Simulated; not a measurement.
**Diffusion barrier of Li in AlAs**

How high is the barrier in AlAs when interstitial Li hops to an equivalent place? Supercell of 12 sites with charge +1; relaxed ends, then a climbing-image band.

Method: DFT PBE, scalar-relativistic, plane waves, PAW.

2 further runs of the same task are left out: 1 that didn't finish, 1 set aside as unsound or not needed.

**1. The system as given**

It takes space group P6_3mc (No. 186, hexagonal). Conventional cell: a = 4.042 Å, b = 4.042 Å, c = 6.641 Å, α = 90.00°, β = 90.00°, γ = 120.00°. Al (site symmetry 3m) has 4 As at 2.48 to 2.49 Å as nearest neighbours. As (site symmetry 3m) has 4 Al at 2.48 to 2.49 Å as nearest neighbours.

Coordinates:

```cif
data_structure
_symmetry_space_group_name_H-M 'P6_3mc'
_symmetry_Int_Tables_number 186
_cell_length_a 4.0417
_cell_length_b 4.0417
_cell_length_c 6.6412
_cell_angle_alpha 90.000
_cell_angle_beta 90.000
_cell_angle_gamma 120.000
_cell_volume 93.95
loop_
_atom_site_label
_atom_site_type_symbol
_atom_site_symmetry_multiplicity
_atom_site_Wyckoff_symbol
_atom_site_fract_x
_atom_site_fract_y
_atom_site_fract_z
_atom_site_occupancy
Al1 Al 2 b 0.33333 0.66667 0.00070 1
As1 As 2 b 0.33333 0.66667 0.37530 1
```

It goes back to an entry of the Materials Project, which need not be the stable form.

This cell was relaxed beforehand with the same method: volume 23.49 Å³/atom, gap on the mesh 1.70 eV.

**2. Relaxing the first end**

The supercell's rows are 0 0 -1; 1 2 0; 1 -1 0 in vectors of the relaxed cell. Atom 13 is the Li that will move.

input.yaml

```yaml
crystal:
  lattice:
    - [0.0, 0.0, -6.6411715278]
    - [0.0, 7.0003498244, 0.0]
    - [6.0624807833, -3.5001749122, 0.0]
  atoms:
    - { symbol: Al, position: [0.9993048793, 0.3333333333, 1.0] }
    - { symbol: Al, position: [0.9993048793, 0.6666666667, 0.6666666667] }
    - { symbol: Al, position: [0.9993048793, 0.0, 0.3333333333] }
    - { symbol: Al, position: [0.4993048793, 0.3333333333, 0.3333333333] }
    - { symbol: Al, position: [0.4993048793, 0.6666666667, 1.0] }
    - { symbol: Al, position: [0.4993048793, 0.0, 0.6666666667] }
    - { symbol: As, position: [0.6246951207, 0.3333333333, 1.0] }
    - { symbol: As, position: [0.6246951207, 0.6666666667, 0.6666666667] }
    - { symbol: As, position: [0.6246951207, 0.0, 0.3333333333] }
    - { symbol: As, position: [0.1246951207, 0.3333333333, 0.3333333333] }
    - { symbol: As, position: [0.1246951207, 0.6666666667, 1.0] }
    - { symbol: As, position: [0.1246951207, 0.0, 0.6666666667] }
    - { symbol: Li, position: [0.5682816524, 0.0239581914, 0.030693537] }
total_charge: 1
basis:
  ecutwfc: 420
  xc_grid: 2
kpoints:
  mp_grid: { grid: [2, 3, 3], shift: [0.5, 0.0, 0.0] }
hamiltonian:
  xc: pbe
scf:
  occupations: { method: gaussian, width: 0.02 }
output:
  forces: true
  stress: false
  eigenvalues: true
  write_density: true
  write_potential: true
  elf: true
  volumetric_format: npy
relax:
  adjacent_minimum: "off"
  f_tol: 0.02
  max_steps: 60
```

Started as:

```console
$ dft run input.yaml --threads 4 --pin off --max-ram 8192MiB --backend cpu --events-out ev --progress --plain --runs-dir out
```

Standard output (excerpt; [...] marks lines left out):

```text
Warning: RAYON_NUM_THREADS=4 ignored (pool sized by the plan → 4); use --threads N
[...]
Pseudopotentials: kind: paw
Pseudopotential: Al, paw, valence charge 3, recommended cutoff 420 eV (normal), Al.paw
Pseudopotential: As, paw, valence charge 15, recommended cutoff 420 eV (normal), As.paw
Pseudopotential: Li, paw, valence charge 3, recommended cutoff 420 eV (normal), Li.paw
Functional definition: PBE
[...]
Crystal: 13 atoms, lattice volume = 281.848 Å³
Basis set: ecut = 420 eV, 5477 PW (Γ), exchange–correlation on 90×96×96 points (8 copies of the dense FFT grid, shifted against one another)
Bands: 68, of which v1, the nominal top of the filled ones, is band 55 counted from 1 (54 counted from 0)
Symmetry: 1 space group operations
Space group: P1 (ITA 1), of the structure as read, at distance tolerance 6.6e-5 Å
k-points: 9 of 18 (time reversal used)
[...]
SCF iter   1: F=—  HF=-32579.221688 eV  |F-HF|=—  |Δ(HF+E_count)|=         —  Δρ=1.87e-2  dr2=1.34e0  ethr=1.77e-3  ⟨swp⟩=6.9  Hψ=2529  notcnv=0  defer=2
[...]
relax step   1: F+E_penalty+E_count = -32578.59182528 eV  Δ(F+E_penalty+E_count) = +0.000e0 eV  max|allowed force component| = 1.936e0 eV/Å  Δτ_max = 0.0000 Å  (6 SCF iters, dr2 threshold 1.00e-5 eV, accepted)
[...]
relax step   6: F+E_penalty+E_count = -32579.53291495 eV  Δ(F+E_penalty+E_count) = -1.433e-1 eV  max|allowed force component| = 5.507e-1 eV/Å  Δτ_max = 0.1984 Å  (4 SCF iters, dr2 threshold 1.00e-4 eV, accepted)
[...]
relax step   7: F+E_penalty+E_count = -32579.67107752 eV  Δ(F+E_penalty+E_count) = -1.382e-1 eV  max|allowed force component| = 4.599e-1 eV/Å  Δτ_max = 0.1927 Å  (4 SCF iters, dr2 threshold 1.00e-4 eV, accepted)
[...]
SCF iter   3: F=—  HF=-32579.759160 eV  |F-HF|=—  |Δ(HF+E_count)|=   3.30e-3  Δρ=3.00e-4  dr2=4.18e-4  ethr=1.80e-5  ⟨swp⟩=2.8  Hψ=1118  notcnv=0  defer=59
```

**3. The log goes on: Li interstitial, charge +1, atoms relaxed**

The log, continued:

```text
SCF iter   4: F=-32579.759142 eV  HF=-32579.759145 eV  |F-HF|=2.51e-6  |Δ(HF+E_count)|=   1.52e-5  Δρ=7.77e-5  dr2=2.65e-5  ethr=9.09e-8  ⟨swp⟩=14.9  Hψ=4865  notcnv=0
SCF 8 converged in 4 iterations: F = -32579.759142 eV  dr2 = 2.65e-5
relax step   8: F+E_penalty+E_count = -32579.75914215 eV  Δ(F+E_penalty+E_count) = -8.806e-2 eV  max|allowed force component| = 2.521e-1 eV/Å  Δτ_max = 0.2000 Å  (4 SCF iters, dr2 threshold 1.00e-4 eV, accepted)
SCF iter   1: F=—  HF=-32579.820848 eV  |F-HF|=—  |Δ(HF+E_count)|=         —  Δρ=4.77e-3  dr2=7.80e-2  ethr=7.22e-4  ⟨swp⟩=3.2  Hψ=1275  notcnv=0  defer=57
preconditioner: auto → Resta (q_TF=auto, 2.332 Å⁻¹)  ε∞=4.4  [insulator: Δε(μ)=1.974 eV  Ē_g=8.291 eV  σ=0.020 eV  W_gap=1.00  n_scr=70 (ndim 8)  ℏωp=15.3 eV  f_vac=0.020  D(μ)=0.00/eV (n_scr^D=0)  ε∞_Penn≈4.4]
SCF iter   2: F=—  HF=-32579.809142 eV  |F-HF|=—  |Δ(HF+E_count)|=   1.17e-2  Δρ=2.58e-3  dr2=2.34e-2  ethr=7.09e-5  ⟨swp⟩=2.2  Hψ=779  notcnv=0  defer=57
SCF iter   3: F=—  HF=-32579.805125 eV  |F-HF|=—  |Δ(HF+E_count)|=   4.02e-3  Δρ=3.23e-4  dr2=4.31e-4  ethr=2.13e-5  ⟨swp⟩=3.0  Hψ=1132  notcnv=0  defer=57
SCF iter   4: F=—  HF=-32579.805248 eV  |F-HF|=—  |Δ(HF+E_count)|=   1.22e-4  Δρ=7.54e-5  dr2=3.53e-5  ethr=3.92e-7  ⟨swp⟩=2.0  Hψ=1050  notcnv=0  defer=57
SCF iter   5: F=-32579.805249 eV  HF=-32579.805252 eV  |F-HF|=2.98e-6  |Δ(HF+E_count)|=   4.07e-6  Δρ=2.93e-5  dr2=3.37e-6  ethr=1.74e-8  ⟨swp⟩=15.9  Hψ=5346  notcnv=0
SCF 9 converged in 5 iterations: F = -32579.805249 eV  dr2 = 3.37e-6
relax step   9: F+E_penalty+E_count = -32579.80524862 eV  Δ(F+E_penalty+E_count) = -4.611e-2 eV  max|allowed force component| = 7.781e-2 eV/Å  Δτ_max = 0.2000 Å  (5 SCF iters, dr2 threshold 1.91e-5 eV, accepted)
SCF iter   1: F=—  HF=-32579.810086 eV  |F-HF|=—  |Δ(HF+E_count)|=         —  Δρ=1.43e-3  dr2=7.16e-3  ethr=7.42e-5  ⟨swp⟩=3.0  Hψ=1119  notcnv=0  defer=57
preconditioner: auto → Resta (q_TF=auto, 2.332 Å⁻¹)  ε∞=4.4  [insulator: Δε(μ)=1.998 eV  Ē_g=8.293 eV  σ=0.020 eV  W_gap=1.00  n_scr=70 (ndim 8)  ℏωp=15.3 eV  f_vac=0.020  D(μ)=0.00/eV (n_scr^D=0)  ε∞_Penn≈4.4]
SCF iter   2: F=—  HF=-32579.809194 eV  |F-HF|=—  |Δ(HF+E_count)|=   8.92e-4  Δρ=7.91e-4  dr2=2.26e-3  ethr=6.51e-6  ⟨swp⟩=1.0  Hψ=711  notcnv=0  defer=57
SCF iter   3: F=—  HF=-32579.808828 eV  |F-HF|=—  |Δ(HF+E_count)|=   3.66e-4  Δρ=9.94e-5  dr2=3.97e-5  ethr=2.05e-6  ⟨swp⟩=2.0  Hψ=1061  notcnv=0  defer=57
SCF iter   4: F=—  HF=-32579.808874 eV  |F-HF|=—  |Δ(HF+E_count)|=   4.58e-5  Δρ=2.98e-5  dr2=4.85e-6  ethr=3.61e-8  ⟨swp⟩=2.0  Hψ=1050  notcnv=0  defer=57
SCF iter   5: F=—  HF=-32579.808872 eV  |F-HF|=—  |Δ(HF+E_count)|=   2.66e-6  Δρ=1.44e-5  dr2=7.37e-7  ethr=4.40e-9  ⟨swp⟩=2.0  Hψ=1050  notcnv=0  defer=57
SCF iter   6: F=-32579.808872 eV  HF=-32579.808872 eV  |F-HF|=5.37e-8  |Δ(HF+E_count)|=   2.78e-7  Δρ=4.33e-6  dr2=5.49e-8  ethr=5.24e-10  ⟨swp⟩=15.0  Hψ=4394  notcnv=0
SCF 10 converged in 6 iterations: F = -32579.808872 eV  dr2 = 5.49e-8
relax step  10: F+E_penalty+E_count = -32579.80887184 eV  Δ(F+E_penalty+E_count) = -3.623e-3 eV  max|allowed force component| = 7.772e-3 eV/Å  Δτ_max = 0.0686 Å  (6 SCF iters, dr2 threshold 5.77e-7 eV, accepted)
iter 1 solved again at ethr=5.68e-11 eV; its pass at ethr=3.10e-3 eV (dr2=6.24e-8 eV) is discarded
SCF iter   1: F=—  HF=-32579.808861 eV  |F-HF|=—  |Δ(HF+E_count)|=         —  Δρ=4.95e-6  dr2=6.69e-8  ethr=5.68e-11  ⟨swp⟩=2.0  Hψ=1640  notcnv=0
preconditioner: auto → Resta (q_TF=auto, 2.332 Å⁻¹)  ε∞=4.4  [insulator: Δε(μ)=2.000 eV  Ē_g=8.293 eV  σ=0.020 eV  W_gap=1.00  n_scr=70 (ndim 8)  ℏωp=15.3 eV  f_vac=0.020  D(μ)=0.00/eV (n_scr^D=0)  ε∞_Penn≈4.4]
SCF iter   2: F=-32579.808872 eV  HF=-32579.808872 eV  |F-HF|=2.38e-8  |Δ(HF+E_count)|=   1.07e-5  Δρ=3.27e-6  dr2=3.41e-8  ethr=5.68e-11  ⟨swp⟩=9.1  Hψ=3771  notcnv=0
SCF 11 converged in 2 iterations: F = -32579.808872 eV  dr2 = 3.41e-8
  Residual-converged pass: ⟨swp⟩=1.0  Hψ=648  notcnv=0  max |occ|·‖R‖ = 7.1e-9 eV (tolerance 1.0e-8 eV)  dr2=3.41e-8  dr2_onsite=4.54e-10  max |Δocc| = 0.0e0
relax step  11: F+E_penalty+E_count = -32579.80887184 eV  Δ(F+E_penalty+E_count) = -3.754e-9 eV  max|allowed force component| = 7.770e-3 eV/Å  Δτ_max = 0.0000 Å  (2 SCF iters, accepted)
SCF converged after 2 iterations
Free energy (F): -32579.808872 eV
Harris-Foulkes:  -32579.808872 eV  (|F-HF|=2.38e-8)
Internal energy: -32579.808872 eV  (E = F + TS)
E sigma→0 (E₀):  -32579.808872 eV
Fermi energy:    7.158753 eV
--- Per-component energies (eV) ---
  E_band       = -1685.825802
  E_kinetic    = 769.202733
  E_local      = -12841.998921  (includes V_loc(G=0)·N_el)
  E_nonlocal   = -3994.128262
  E_hartree    = 6840.884498
  E_xc         = -715.530278
  E_vxc        = -651.872808  (∫ρ·V_xc dr)
  E_paw        = -13839.739176  (= ΣΔE_a)
  E_vpaw       = 1351.202452  (= ΣTr[D̂ρ^β])
  E_aug_tail   = 0.000055  (compensation charges beyond the density's cutoff)
  E_ewald      = -8798.499521
  E_smearing   = -0.000000  (= −TS)
  E_closure    = 0.000000  (closes the sum)
  E_deformation_potential = 13.073825  (in the stress; not in F)
  Σ components = -32579.808872   (vs F -32579.808872, Δ=0.00e0)
--- Forces (eV/Å), atoms counted from 1 ---
  atom   1  Al    -0.00007278    -0.00130847     0.00007171
  atom   2  Al     0.00100761     0.00064829     0.00015027
  atom   3  Al    -0.00105235     0.00055121     0.00001954
  atom   4  Al    -0.00065038    -0.00040301    -0.00120365
  atom   5  Al    -0.00002953     0.00062619    -0.00121398
  atom   6  Al     0.00047237    -0.00032237    -0.00124809
  atom   7  As     0.00010127    -0.00009631     0.00209620
  atom   8  As     0.00001657    -0.00005308     0.00211005
  atom   9  As    -0.00025130     0.00021508     0.00193044
  atom  10  As    -0.00181466    -0.00100658     0.00204319
  atom  11  As    -0.00005595     0.00204216     0.00156968
  atom  12  As     0.00182681    -0.00108582     0.00137182
  atom  13  Li     0.00050444     0.00019337    -0.00777634
  max |Σ_I F_I| component: 7.91e-5 eV/Å
--- Band table (eV; the first three rows and the last of 9) ---
  k-point 0: bands = ["-39.8352", "-28.1087", "-28.1087", "-28.1086", "-28.1047", "-28.1042", "-28.1041", "-28.1017", "-28.1016", "-28.1013", "-28.0948", "-28.0948", "-28.0946", "-28.0939", "-28.0939", "-28.0938", "-28.0877", "-28.0872", "-28.0872", "-28.0813", "-28.0811", "-28.0811", "-28.0798", "-28.0798", "-28.0793", "-28.0756", "-28.0756", "-28.0756", "-28.0702", "-28.0702", "-28.0699", "-5.2879", "-4.3773", "-3.7309", "-3.7308", "-3.6746", "-3.6745", "1.2275", "1.2275", "1.3108", "1.3109", "1.4251", "2.4080", "2.6972", "3.3558", "3.7450", "4.2903", "4.2903", "4.4698", "4.4698", "4.7960", "5.5148", "5.5148", "6.1588", "6.1589", "8.2122", "9.0536", "9.1943", "9.4120", "9.7491", "9.7492", "10.1289", "10.1290", "10.3785", "10.3785", "10.6872", "11.3791", "11.3791"]
  k-point 1: bands = ["-39.8352", "-28.1089", "-28.1087", "-28.1085", "-28.1046", "-28.1043", "-28.1042", "-28.1017", "-28.1016", "-28.1012", "-28.0949", "-28.0948", "-28.0945", "-28.0941", "-28.0938", "-28.0936", "-28.0877", "-28.0872", "-28.0871", "-28.0813", "-28.0811", "-28.0811", "-28.0798", "-28.0798", "-28.0792", "-28.0759", "-28.0756", "-28.0754", "-28.0703", "-28.0702", "-28.0698", "-4.9953", "-4.2766", "-4.1432", "-3.9990", "-3.6983", "-3.6377", "0.8871", "1.2165", "1.3661", "1.5441", "1.9750", "3.2817", "3.4613", "3.5187", "3.7373", "3.9132", "4.0020", "4.3030", "4.6264", "4.8326", "4.9203", "5.2194", "5.5977", "5.6411", "8.6135", "8.9740", "9.1223", "9.3628", "9.5053", "9.7544", "10.2408", "10.4118", "10.5804", "10.7091", "10.8963", "10.9528", "10.9666"]
  k-point 2: bands = ["-39.8352", "-28.1089", "-28.1087", "-28.1085", "-28.1046", "-28.1043", "-28.1042", "-28.1017", "-28.1016", "-28.1012", "-28.0949", "-28.0948", "-28.0945", "-28.0941", "-28.0938", "-28.0936", "-28.0877", "-28.0872", "-28.0871", "-28.0813", "-28.0811", "-28.0811", "-28.0798", "-28.0798", "-28.0792", "-28.0759", "-28.0756", "-28.0754", "-28.0703", "-28.0702", "-28.0698", "-4.9953", "-4.2766", "-4.1432", "-3.9990", "-3.6983", "-3.6377", "0.8871", "1.2165", "1.3660", "1.5441", "1.9750", "3.2817", "3.4613", "3.5187", "3.7374", "3.9132", "4.0020", "4.3030", "4.6264", "4.8326", "4.9203", "5.2194", "5.5977", "5.6411", "8.6135", "8.9740", "9.1224", "9.3628", "9.5054", "9.7544", "10.2407", "10.4118", "10.5805", "10.7091", "10.8963", "10.9527", "10.9666"]
  k-point 8: bands = ["-39.8352", "-28.1089", "-28.1086", "-28.1085", "-28.1044", "-28.1044", "-28.1043", "-28.1017", "-28.1016", "-28.1012", "-28.0949", "-28.0949", "-28.0944", "-28.0942", "-28.0937", "-28.0937", "-28.0877", "-28.0871", "-28.0871", "-28.0813", "-28.0811", "-28.0811", "-28.0798", "-28.0798", "-28.0791", "-28.0760", "-28.0755", "-28.0755", "-28.0703", "-28.0702", "-28.0697", "-4.5305", "-4.4772", "-4.4772", "-3.8454", "-3.7864", "-3.7864", "1.2291", "1.2292", "1.2389", "2.1882", "2.2602", "2.2603", "3.1158", "3.2665", "3.2665", "4.4055", "4.4056", "4.6166", "5.2171", "5.2379", "5.2380", "5.3576", "5.3577", "5.4856", "8.2096", "8.2699", "8.2700", "8.7889", "8.7891", "8.8296", "9.5349", "10.0381", "10.0381", "11.2362", "11.2364", "11.4845", "11.6047"]
--- Relaxed structure (11 steps of the walk, 11 accepted, 0 SCFs on fresh bases) ---
  F+E_penalty+E_count = -32579.80887184 eV   max|allowed force component| = 7.770e-3 eV/Å
  atoms:
    - { symbol: Al, position: [0.9853894706231141, 0.3519622669525112, 1.0023719764058237] }
    - { symbol: Al, position: [0.9853979482140578, 0.6517272601049233, 0.6522478955936383] }
    - { symbol: Al, position: [0.985383375793908, 0.0018526182369976163, 0.3524751243867956] }
    - { symbol: Al, position: [0.4778256520279845, 0.33430534669678247, 0.3348242199286051] }
    - { symbol: Al, position: [0.47781159793375305, 0.6693840896021482, 1.0023639644079667] }
    - { symbol: Al, position: [0.4778031424829861, 0.0018450425423434114, 0.6699063003910648] }
    - { symbol: As, position: [0.6070368995089217, 0.33704439227606536, 1.002361465161749] }
    - { symbol: As, position: [0.6070375508226478, 0.6666436498825374, 0.6671618956010763] }
    - { symbol: As, position: [0.6070317679329064, 0.0018431161388848816, 0.3375676743597571] }
    - { symbol: As, position: [0.10530754457431685, 0.32392680211105324, 0.3244452823371179] }
    - { symbol: As, position: [0.10528944106713423, 0.6797667526491078, 1.0023673550019805] }
    - { symbol: As, position: [0.1052803210225246, 0.0018482545704001097, 0.6802812284175004] }
    - { symbol: Li, position: [0.7856869403957443, 0.0018085996362440242, 0.0023191550069232517] }
```

It took 54 s on 4 threads of Arm Neoverse V2, shared host; peak memory 0.76 GiB.

The steps of the relaxation:

| step | energy from step 1 (eV/cell) | largest force component (eV/Å) |
| --- | --- | --- |
| 1 | 0.0000 | 1.9359 |
| 2 | -0.4355 | 0.8479 |
| 3 | -0.5625 | 0.3876 |
| 4 | -0.6629 | 0.5503 |
| 5 | -0.7978 | 0.6085 |
| 6 | -0.9411 | 0.5507 |
| 7 | -1.0793 | 0.4599 |
| 8 | -1.1673 | 0.2521 |
| 9 | -1.2134 | 0.0778 |
| 10 | -1.2170 | 0.0078 |
| 11 | -1.2170 | 0.0078 |

Step 1 is the start. Step 11 solves the same geometry again.

The atom that moved most is Li13, by 1.46 Å.

The maps below use the cell's axes, with the origin moved to put the defect at the centre.

Density in a lattice plane of the grid's cell (edges 6.64 and 7.00 Å, at 0.502 of the third edge), which holds Al and As and Li.

Values in e/Å³, 12 rows by 12 columns:
```
 0.04  0.09  0.37  1.85  3.73  0.71  0.30  0.20  0.10  0.16  0.17  0.07
 0.03  0.09  0.49 10.69 28.00  1.96  0.44  0.22  0.07  0.08  0.12  0.05
 0.03  0.08  0.31  1.33  2.54  0.62  0.28  0.19  0.14  0.18  0.14  0.06
 0.03  0.05  0.12  0.24  0.28  0.19  0.11  0.10  0.12  0.13  0.09  0.05
 0.02  0.02  0.04  0.07  0.08  0.11  0.48  0.07  0.06  0.06  0.05  0.03
 0.01  0.01  0.03  0.04  0.05  1.21  9.04  0.43  0.04  0.04  0.03  0.02
 0.03  0.03  0.04  0.06  0.07  0.09  0.32  0.06  0.06  0.08  0.07  0.04
 0.10  0.08  0.11  0.14  0.11  0.07  0.05  0.07  0.17  0.32  0.33  0.19
 0.31  0.19  0.10  0.15  0.14  0.06  0.04  0.09  0.38  2.63  5.50  0.80
 0.45  0.20  0.06  0.08  0.12  0.05  0.03  0.10  0.50 10.72 25.89  1.77
 0.26  0.18  0.14  0.22  0.18  0.07  0.04  0.10  0.35  1.11  1.69  0.53
 0.09  0.12  0.27  0.46  0.41  0.21  0.11  0.13  0.28  0.44  0.35  0.17
```
Columns run along the first of these edges and rows up along the second, over one cell in 12 and 12 even steps from the bottom left corner. Atoms in the plane (fractional): Al at (0.69, 0.85), Al at (0.18, 0.17), As at (0.31, 0.84), As at (0.81, 0.18), Li at (0.49, 0.50).

ELF in the same plane.

Ten even steps from '0' (0.01) to '9' (1.00):
```
0136777666775434788631
0136653346788400024310
0135641125788502101210
0035642125788500012210
0025665456777421233210
0014666666654333332100
0002455554211122221100
0001123320010001110000
0000000001795000000000
0000000004998100000000
0000000000695000000000
0000111100000012333221
3211233210000135665554
6532234321000256666666
8740012321001356543467
9840200221001355411257
9840210221001355421257
8740124531001366654567
6434788764211368877666
2236888876533368998754
```
Columns run along the first of these edges and rows up along the second, over one cell in 22 and 20 even steps from the bottom left corner. Atoms in the plane (fractional): Al at (0.69, 0.85), Al at (0.18, 0.17), As at (0.31, 0.84), As at (0.81, 0.18), Li at (0.49, 0.50).

Both are smooth fields of the valence electrons: close to the nuclei they are not physical.

Outside the cores ELF peaks at 0.94 on the Al–As line, 0.9 Å from Al.

**4. A run with other settings**

Edit input.yaml of step 2 so:

```diff
@@ -26,13 +26,9 @@
 hamiltonian:
-  xc: pbe
+  xc: scan0x
 scf:
   occupations: { method: gaussian, width: 0.02 }
+  max_iter: 75
 output:
   forces: true
-  stress: false
   eigenvalues: true
-  write_density: true
-  write_potential: true
-  elf: true
-  volumetric_format: npy
 relax:
```

Started as:

```console
$ dft run input.yaml --threads 4 --pin off --max-ram 8192MiB --backend cpu --events-out ev --progress --plain --runs-dir out
```

Standard output:

```text
Error: YAML parse error: error: line 27 column 7: hamiltonian.xc: unknown variant `scan0x`, expected one of `lda`, `lda-pw`, `pw92`, `pbe`, `pbesol`, `rpbe`, `revpbe`, `blyp`, `pbe0`, `revpbe0`, `b3lyp`, `b3lyp5`, `hse06`, `wpbeh`, `hiss`, `lc_wpbe`, `cam_b3lyp`, `hf`, `r2scan`, `r2scanh`, `r2scan0`, `r2scan50`
  --> <input>:27:7
   |
25 |   mp_grid: { grid: [2, 3, 3], shift: [0.5, 0.0, 0.0] }
26 | hamiltonian:
27 |   xc: scan0x
   |       ^ hamiltonian.xc: unknown variant `scan0x`, expected one of `lda`, `lda-pw`, `pw92`, `pbe`, `pbesol`, `rpbe`, `revpbe`, `blyp`, `pbe0`, `revpbe0`, `b3lyp`, `b3lyp5`, `hse06`, `wpbeh`, `hiss`, `lc_wpbe`, `cam_b3lyp`, `hf`, `r2scan`, `r2scanh`, `r2scan0`, `r2scan50`
28 | scf:
29 |   occupations: { method: gaussian, width: 0.02 }
   |
```

It took 0.02 s on 4 threads of Arm Neoverse V2, shared host; peak memory 0.022 GiB.

**5. Why it ended so**

Nothing was computed: the input was turned down at the start. Its message: «line 27 column 7: hamiltonian.xc: unknown variant `scan0x`, expected one of `lda`, `lda-pw`, `pw92`, `pbe`, `pbesol`, `rpbe`, `revpbe`, `blyp`, ...»

Look at the input: hamiltonian.xc is scan0x. No functional of that name is defined in this program.

Remedy: set hamiltonian.xc to pbe. Any name on the list would pass the check; a listed functional of a like name need not be the same functional.

(Continued in part 2 of 2.)
